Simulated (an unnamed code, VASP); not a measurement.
# One calculation of FeNi (Tetrataenite), two programs

The input INCAR:

```
SYSTEM = FeNi
  PREC = Accurate
  ENCUT = 520
  EDIFF = 1E-6
  ISMEAR = -1
  SIGMA = 0.05
  LREAL = .False.
  LASPH = .True.
  NELM = 120
  ALGO = Fast
  ISIF = 2
  LWAVE = .False.
  LCHARG = .False.
  ISPIN = 2
  MAGMOM = 1 3
  LORBIT = 11
  LMAXMIX = 4
  GGA = PS
```

The input KPOINTS:

```
regular mesh
0
Gamma
  10 10 8
  0 0 0
```

File POSCAR:

```
FeNi
1.0
    2.5330000000      0.0000000000      0.0000000000
    0.0000000000      2.5330000000      0.0000000000
    0.0000000000      0.0000000000      3.5820000000
Ni Fe
1 1
Direct
    0.5000000000      0.5000000000      0.5000000000
    0.0000000000      0.0000000000      0.0000000000
```

Contents of KPOINTS_OPT:

```
path GXMGZRAZ,XR,MA
10
line-mode
reciprocal
 0.0000000000  0.0000000000  0.0000000000  G
 0.0000000000  0.5000000000  0.0000000000  X

 0.0000000000  0.5000000000  0.0000000000  X
 0.5000000000  0.5000000000  0.0000000000  M

 0.5000000000  0.5000000000  0.0000000000  M
 0.0000000000  0.0000000000  0.0000000000  G

 0.0000000000  0.0000000000  0.0000000000  G
 0.0000000000  0.0000000000  0.5000000000  Z

 0.0000000000  0.0000000000  0.5000000000  Z
 0.0000000000  0.5000000000  0.5000000000  R

 0.0000000000  0.5000000000  0.5000000000  R
 0.5000000000  0.5000000000  0.5000000000  A

 0.5000000000  0.5000000000  0.5000000000  A
 0.0000000000  0.0000000000  0.5000000000  Z

 0.0000000000  0.5000000000  0.0000000000  X
 0.0000000000  0.5000000000  0.5000000000  R

 0.5000000000  0.5000000000  0.0000000000  M
 0.5000000000  0.5000000000  0.5000000000  A
```

Contents of input.yaml:

```yaml
crystal:
  lattice:
    - [2.533, 0.0, 0.0]
    - [0.0, 2.533, 0.0]
    - [0.0, 0.0, 3.582]
  atoms:
    - { symbol: Ni, position: [0.5, 0.5, 0.5], spin: 1.0 }
    - { symbol: Fe, position: [0.0, 0.0, 0.0], spin: 3.0 }
hamiltonian:
  xc: pbesol
  pseudopotentials: { kind: paw }
magnetization:
  spin_polarized: true
kpoints:
  mp_grid: { grid: [10, 10, 8] }
scf:
  occupations: { method: fermi_dirac, width: 0.05 }
output:
  forces: true
  stress: true
  eigenvalues: true
```

Alike in both runs: functional PBEsol; k mesh 10 × 10 × 8; occupations fermi-dirac, width 0.05 eV; collinear spin, ferromagnetic start.

```csv
,VASP,unnamed code
version,VASP 6.6.1,unnamed code
potentials or method,"VASP PAW PBE potentials, release 64 (Ni, Fe)",unnamed-code PAW
plane-wave cutoff (eV),520,420
valence electrons in the cell,18,34
task,band structure,single point
```

The unnamed code gave:

| Item | Value |
| --- | --- |
| gap on the k mesh at the Fermi level (eV) | none |
| pressure (GPa) | -11.6 |
| largest component of the traceless stress (GPa) | 0.06 |
| net moment per atom (μB) | 1.66 |
| size of the moment on the site where the two differ most (μB) | 0.70 |

Task: What did VASP give for the same quantities?

Result: gap on the k mesh at the Fermi level (eV): none; pressure (GPa): -11.4; largest component of the traceless stress (GPa): 0.02; net moment per atom (μB): 1.65; size of the moment on the site where the two differ most (μB): 0.64.

Site moments also hang on the region over which each program counts them. A gap of «none» marks a metal or a gap that the smearing closes. The two sets of potentials don't hold the same shells in valence.

Caveats: the PAW data sets were made with another functional, which shifts forces and pressure a little (VASP); the PAW data sets come from PBE, with cores solved anew for the run's functional, which leaves a small shift of forces and pressure (unnamed code).

How long it took:

|  | VASP | unnamed code |
| --- | --- | --- |
| wall time | not given | 6.8 s |
| run on | 1 core | 2 threads |
| processor | Intel Xeon 6975P-C (Granite Rapids) | Arm Neoverse V1 |
| launch command | `mpirun -np 1 vasp_std > vasp.out` | `dft run input.yaml --threads 2 --pin off --max-ram 5632MiB --backend cpu --events-out ev --progress --plain --runs-dir out` |

Each run was timed once on a shared host, so it is rough. A run may also have computed things that aren't shown. The unnamed code was a development build.
